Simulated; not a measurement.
## P2W: the effect of functional

The system is P2W.

```xyz
6
Lattice="4.2500 -1.5840 0.0000 4.2500 1.5840 0.0000 -3.6613 0.0000 6.5066" Properties=species:S:1:pos:R:3 pbc="T T T"
W    -1.2420    0.0000    4.5969
W     6.0807    0.0000    1.9097
P     1.2017    0.0000    3.9248
P     3.6370    0.0000    2.5818
P     3.7539    0.0000    6.3498
P     1.0848    0.0000    0.1568
```

Alike in all runs:

| Quantity | Value |
| --- | --- |
| Program | unnamed code |
| Task | band structure |
| Potentials or basis | all-electron LAPW, scalar-relativistic |
| Basis error allowed | 0.002 eV/atom |
| k mesh | 9 × 9 × 4 |
| Occupations | fermi-dirac, width 0.05 eV |
| Spin | no spin polarisation |

| functional | cutoff | pressure (GPa) | largest force (eV/Å) |
| --- | --- | --- | --- |
| PBEsol | 249 eV (chosen from the basis error) | -2.4 | 0.16 |
| LDA | 250 eV (chosen from the basis error) | -5.5 | 0.18 |
| r2SCAN | 249 eV (chosen from the basis error) | ? | ? |

Question: What does the run with functional r2SCAN give?

Answer: Pressure 1.0 GPa; largest force 0.27 eV/Å.

Wall times with 6 atoms in the input: LDA band structure, 51 s; PBEsol band structure, 52 s; r2SCAN band structure, 55 s. They ran on 4 threads of Arm Neoverse V1. Each time covers all that its run computed. The hosts were shared with other jobs. The program was a development build.
